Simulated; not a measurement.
# Ge2Mo (I4/mmm): a series of runs

One crystal, Ge2Mo, is run at these levels: LDA, PBEsol, r2SCAN, HSE06; tasks: band structure.

Program: an electronic-structure code. These are calculated values, not measurements. Logs are shortened: lines on timing, memory, paths and dates and some standing lists are left out, and cuts for length are marked.

## (1) Starting point

Symmetry: I4/mmm, No. 139, tetragonal system. Conventional cell: a = 3.320 Å, b = 3.320 Å, c = 8.186 Å, α = 90.00°, β = 90.00°, γ = 90.00°. Mo (site symmetry 4/mmm) is surrounded by 10 Ge at 2.70 to 2.77 Å. Ge (site symmetry 4mm) is surrounded by 5 Ge at 2.65 to 2.76 Å and 5 Mo at 2.70 to 2.77 Å.

The cell comes from a database or a generator and needn't be the stable form of this composition.

## (2) Band structure, LDA

The input, input.yaml:

```yaml
crystal:
  lattice:
    - [-1.6600964644, 1.6600964644, 4.0931896642]
    - [1.6600964644, -1.6600964644, 4.0931896642]
    - [1.6600964644, 1.6600964644, -4.0931896642]
  atoms:
    - { symbol: Mo, position: [0.0, 0.0, 0.0] }
    - { symbol: Ge, position: [0.33832571, 0.33832571, 0.0] }
    - { symbol: Ge, position: [0.66167429, 0.66167429, 0.0] }
hamiltonian:
  xc: lda
  pseudopotentials: { kind: paw }
kpoints:
  mp_grid: { grid: [6, 6, 6] }
  band_path:
    path:
      - [[0.0, 0.0, 0.0], [-0.5, 0.5, 0.0], [-0.5, 0.5, -0.082245646], [-0.291122823, 0.291122823, -0.291122823], [0.0, 0.0, 0.0], [0.5, 0.5, -0.5], [0.291122823, 0.708877177, -0.708877177], [0.0, 0.5, -0.5], [-0.25, 0.75, -0.25], [0.082245646, 0.917754354, -0.5], [0.5, 0.5, -0.5]]
      - [[-0.5, 0.5, 0.0], [-0.25, 0.75, -0.25]]
    npoints: 14
scf:
  occupations: { method: fermi_dirac, width: 0.05 }
  n_extra_bands: 7
output:
  forces: true
  stress: true
  eigenvalues: true
  fatbands: true
```

Potentials or basis: built-in PAW.

On the command line:

```console
dft run input.yaml --threads 2 --pin off --max-ram 5632MiB --backend cpu --events-out ev --progress --plain --runs-dir out
```

What it wrote:

```text
Warning: RAYON_NUM_THREADS=2 ignored (pool sized by the plan → 2); use --threads N
basis.fft_grid_basis auto: the FFT boxes are laid along the combinations [[1, 0, 1], [0, 1, 1], [0, 0, 1]] of the cell's own vectors, 3.320, 3.320 and 4.719 Å long. The dense box has 24×24×32 points. Along the cell's own vectors, as sized, it would have 32×32×32, 1.78 times as many. Of the 16 symmetry operations that the crystal satisfies within crystal.symmetry.tolerance (time reversal apart; of a slab, those that keep its plane) the dense box along the cell's own vectors carries 16, and the one as laid loses 12 of those. basis.fft_grid_basis: typed keeps the cell's own vectors: state it where this run's energies or levels are differenced outside the engine with another run's, or held beside a run that keeps those vectors.
scf.n_extra_bands = 7 over 21 filled bands (N_el = 42.0): the run solves 28 bands
Engine: dft, aarch64-unknown-linux-gnu
Pseudopotentials: kind: paw
Pseudopotential: Mo, paw, valence charge 14, recommended cutoff 420 eV (normal), Mo.paw
Pseudopotential: Ge, paw, valence charge 14, recommended cutoff 420 eV (normal), Ge.paw
Functional definition: SPW92
  exchange = slater_x
  correlation = pw_c
Crystal: 3 atoms, lattice volume = 45.122 Å³
Basis set: ecut = 420 eV, 897 PW (Γ), FFT grids on a1+a3, a2+a3, a3
Bands: 28, of which v1, the nominal top of the filled ones, is band 21 counted from 1 (20 counted from 0)
Symmetry: 16 space group operations
Space group: I4/mmm (ITA 139), of the structure as read, at distance tolerance 3.6e-5 Å
k-points: 30 of 216
Non-local potential: Mo, projectors of the file, l = 0: 3, l = 1: 2, l = 2: 2, l = 3: 1
Non-local potential: Ge, projectors of the file, l = 0: 2, l = 1: 2, l = 2: 3, l = 3: 1
PAW form: soft (Blöchl's): semilocal exchange-correlation on the pseudo side does not see the compensation charge
PAW frozen core: Mo, regenerated for the run's functional, and the local potential with it (the file was generated under x = pbe(κ = 0.804, μ = 0.2195149727645171), c = pbe(β = 0.06672455060314922))
PAW frozen core: Ge, regenerated for the run's functional, and the local potential with it (the file was generated under x = pbe(κ = 0.804, μ = 0.2195149727645171), c = pbe(β = 0.06672455060314922))
PAW one-centre angular grid: Mo, 590 points (default); XC on 64 Gauss nodes
PAW one-centre angular grid: Ge, 590 points (default); XC on 64 Gauss nodes
Initial density: superposition of atomic densities (neutral atoms: chi_scale 0, normalization atom), corrected by the library's trained network
Initial wavefunctions: pseudopotential atomic-orbital guess
Functional: x = slater, c = lda
SCF iter   1: F=—  HF=-13274.986828 eV  |F-HF|=—  |Δ(HF+E_count)|=         —  Δρ=7.68e-3  dr2=1.99e-2  ethr=1.77e-3  ⟨swp⟩=5.9  Hψ=3502  notcnv=0  defer=12
preconditioner: auto → Kerker (q_TF=auto, 2.696 Å⁻¹)  [metal: Δε(μ)=0.049 eV  Ē_g=23.669 eV  σ=0.050 eV  W_gap=0.24  n_scr=14 (ndim 8)  ℏωp=35.0 eV  f_vac=0.000  D(μ)=1.07/eV (n_scr^D=10)]
SCF iter   2: F=—  HF=-13274.984214 eV  |F-HF|=—  |Δ(HF+E_count)|=   2.61e-3  Δρ=4.24e-3  dr2=7.90e-3  ethr=4.75e-5  ⟨swp⟩=2.2  Hψ=1457  notcnv=0  defer=15
SCF iter   3: F=—  HF=-13274.982736 eV  |F-HF|=—  |Δ(HF+E_count)|=   1.48e-3  Δρ=9.94e-4  dr2=3.57e-4  ethr=1.88e-5  ⟨swp⟩=2.3  Hψ=1046  notcnv=0  defer=15
SCF iter   4: F=—  HF=-13274.982448 eV  |F-HF|=—  |Δ(HF+E_count)|=   2.88e-4  Δρ=3.49e-4  dr2=3.98e-5  ethr=8.50e-7  ⟨swp⟩=2.0  Hψ=1195  notcnv=0  defer=15
SCF iter   5: F=—  HF=-13274.982431 eV  |F-HF|=—  |Δ(HF+E_count)|=   1.69e-5  Δρ=4.84e-5  dr2=9.63e-7  ethr=9.49e-8  ⟨swp⟩=2.0  Hψ=1281  notcnv=0  defer=15
SCF iter   6: F=-13274.982431 eV  HF=-13274.982431 eV  |F-HF|=1.16e-8  |Δ(HF+E_count)|=   1.28e-7  Δρ=1.07e-5  dr2=3.90e-8  ethr=2.38e-10  ⟨swp⟩=7.4  Hψ=3698  notcnv=0
SCF 1 converged in 6 iterations: F = -13274.982431 eV  dr2 = 3.90e-8
NSCF: frozen V_eff on 156 k-points
SCF converged after 6 iterations
Free energy (F): -13274.982431 eV
Harris-Foulkes:  -13274.982431 eV  (|F-HF|=1.16e-8)
Internal energy: -13274.974679 eV  (E = F + TS)
E sigma→0 (E₀):  -13274.978555 eV
Entropy (-TS):   -0.007752 eV (-2.584 meV/atom)
Fermi energy:    16.655818 eV
--- Per-component energies (eV) ---
  E_band       = -188.355647
  E_kinetic    = 670.028733
  E_local      = -4672.324829  (includes V_loc(G=0)·N_el)
  E_nonlocal   = 992.176895
  E_hartree    = 1983.394388
  E_xc         = -335.762962
  E_vxc        = -362.804917  (∫ρ·V_xc dr)
  E_paw        = -6972.752339  (= ΣΔE_a)
  E_vpaw       = -782.220837  (= ΣTr[D̂ρ^β])
  E_aug_tail   = 0.000619  (compensation charges beyond the density's cutoff)
  E_ewald      = -4944.024653
  E_core_change = 4.289469  (= ΣΔE_core)
  E_smearing   = -0.007752  (= −TS)
  E_closure    = 0.000000  (closes the sum)
  Σ components = -13274.982431   (vs F -13274.982431, Δ=0.00e0)
--- Forces (eV/Å), atoms counted from 1 ---
  atom   1  Mo    -0.00000000     0.00000000    -0.00000000
  atom   2  Ge     0.00000000    -0.00000000     0.00100851
  atom   3  Ge     0.00000000    -0.00000000    -0.00100851
  max |Σ_I F_I| component: 7.63e-17 eV/Å
--- Stress (GPa, compression-positive) ---
       -6.442595      -0.000000       0.000000
       -0.000000      -6.442595       0.000000
        0.000000      -0.000000      -4.694752
  P = ⅓ Tr σ = -5.8600 GPa (-58.600 kbar)
--- Band table (eV; the first three rows and the last of 30) ---
  k-point 0: bands = ["-44.0073", "-18.1738", "-18.1371", "-18.1371", "-8.0360", "-8.0327", "-8.0191", "-7.9897", "-7.9897", "-7.9547", "-7.9493", "-7.9493", "-7.9467", "-7.9026", "3.1798", "10.8164", "11.9835", "14.0899", "14.3927", "14.3927", "17.1016", "19.4725", "20.2841", "20.3096", "20.3096", "21.5802", "21.5802", "21.9434"]
  k-point 1: bands = ["-44.0018", "-18.1780", "-18.1743", "-18.1650", "-8.0528", "-8.0196", "-8.0185", "-7.9991", "-7.9843", "-7.9605", "-7.9583", "-7.9415", "-7.9304", "-7.8936", "3.9600", "11.0605", "11.4071", "13.1349", "14.2823", "15.0731", "15.6925", "17.9398", "19.7216", "20.3518", "20.5315", "20.6832", "23.8677", "25.4240"]
  k-point 2: bands = ["-43.9909", "-18.2519", "-18.2480", "-18.1494", "-8.0796", "-8.0236", "-8.0123", "-7.9984", "-7.9741", "-7.9560", "-7.9500", "-7.9255", "-7.9246", "-7.8818", "5.9137", "10.4601", "11.1543", "11.4245", "14.2088", "14.6690", "14.9903", "19.5012", "19.5986", "19.6660", "20.1557", "20.3688", "21.2029", "24.1732"]
  k-point 29: bands = ["-44.0071", "-18.1851", "-18.1370", "-18.1370", "-8.0983", "-8.0431", "-8.0350", "-8.0350", "-8.0274", "-7.9369", "-7.9109", "-7.9069", "-7.9069", "-7.8875", "4.9248", "6.3119", "13.8753", "15.1865", "16.1899", "16.1899", "16.3248", "16.3248", "17.1332", "19.5732", "20.9947", "24.0923", "25.4754", "25.7437"]
```

It took 4.2 s on 2 threads of Arm Neoverse V1, shared host; peak memory 0.34 GiB.

What came out:

```
Free energy            : -13274.9824 eV
Pressure               : -5.9 GPa
Band gap on the k mesh : none (metal or under the smearing width)
```

Stress tensor (GPa, compression positive):
```
-6.44  0.00  0.00
 0.00 -6.44  0.00
 0.00  0.00 -4.69
```

Levels at the corners of the path, in eV from the Fermi level:
```
point  band 17  band 18  band 19  band 20  band 21  band 22  band 23  band 24  band 25  band 26
    Γ    -4.67    -2.57    -2.26    -2.26     0.45     2.82     3.63     3.65     3.65     4.92
    X    -5.89    -5.13    -3.90    -2.61    -0.96     1.87     2.08     3.15     3.37     4.50
    Y    -5.01    -4.03    -3.92    -2.49    -1.52     1.58     1.95     1.97     4.83     5.36
    S    -6.41    -2.36    -2.19    -2.04    -0.03     1.38     3.40     3.75     4.38     4.63
    Γ    -4.67    -2.57    -2.26    -2.26     0.45     2.82     3.63     3.65     3.65     4.92
    Z    -2.78    -1.47    -0.47    -0.47    -0.33    -0.33     0.48     2.92     4.34     7.44
   S1    -6.41    -2.36    -2.19    -2.04    -0.03     1.38     3.40     3.75     4.38     4.63
    N    -4.67    -4.25    -2.22    -2.10    -0.08     1.83     2.78     3.55     3.79     6.25
    P    -5.57    -5.57    -2.59    -1.78    -1.78    -0.15     1.87     3.91     4.44     4.44
   Y1    -5.01    -4.03    -3.92    -2.49    -1.52     1.58     1.95     1.97     4.83     5.36
    Z    -2.78    -1.47    -0.47    -0.47    -0.33    -0.33     0.48     2.92     4.34     7.44
    X    -5.89    -5.13    -3.90    -2.61    -0.96     1.87     2.08     3.15     3.37     4.50
    P    -5.57    -5.57    -2.59    -1.78    -1.78    -0.15     1.87     3.91     4.44     4.44
```

Caveat: the k mesh is coarse (spacing up to 0.45 Å⁻¹), so the values aren't converged; the PAW data sets come from PBE, with cores solved anew for the run's functional, which leaves a small shift of forces and pressure.

(Continued in part 2 of 2.)
